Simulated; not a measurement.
# TaSe2 under changes of volume

One of the cells (23.296 Å³/atom); the others are scaled copies at fixed shape and fractional positions:

```
Ta Se
1.0
     1.74649    1.00833   13.22830
    -1.74649    1.00833   13.22830
     0.00000   -2.01667   13.22830
Ta Se
2 4
Direct
  0.08320 0.08320 0.08320
  0.91673 0.91673 0.91673
  0.37483 0.37483 0.37483
  0.20887 0.20887 0.20887
  0.45837 0.45837 0.45837
  0.62460 0.62460 0.62460
```

Measurements of this composition are mostly on another form, of space group No. 194.

```yaml
Program: an electronic-structure code
Functional: PBE
Potentials_or_basis: built-in PAW
Cutoff: "420 eV (not typed: the program's choice for these potentials)"
k_mesh: 9 × 9 × 9
Occupations: fermi-dirac, width 0.05 eV
Spin: no spin polarisation
```

```tsv
volume (Å³/atom)	energy over the lowest point (meV/atom)	pressure (GPa)	largest force (eV/Å)
21.898	37.82	8.2	1.321
22.364	17.97	5.5	0.957
22.830	5.61	3.1	0.621
23.296	0.00	0.9	0.311
23.761	?	?	?
24.227	6.49	-2.9	0.432
24.693	17.44	-4.5	0.659
```

Question: What does the run at 23.761 Å³/atom give?

Answer: Energy over the lowest point 0.49 meV/atom; pressure -1.1 GPa; largest force 0.187 eV/Å.

Worked out: A Birch-Murnaghan fit of order 3 (a polynomial in V^(-2/3)) to the other rows has its minimum at 23.49 Å³/atom with B0 = V·E''(V) = 101 GPa and B' = 4.2 at fixed shape and positions, which overstates the stiffness. It gives 0.50 meV/atom at 23.761 Å³/atom, against the run's 0.49, and -dE/dV = -1.1 GPa, against -1.1.

Energies are extrapolated to zero smearing.

Caveats: forces of over 1 eV/Å show positions far from the minimum, so gaps and moduli don't describe the material at rest (some runs).

Run times: 7 timed runs behind this (PBE single point; inputs of 6 atoms) took 26 to 48 s of wall time each (median 29 s), on 2 threads of Arm Neoverse V1. Launch command: `dft run input.yaml --threads 2 --pin off --max-ram 5120MiB --backend cpu --events-out ev --progress --plain --runs-dir out`. The hosts were shared, so the times are rough. The program was a development build.
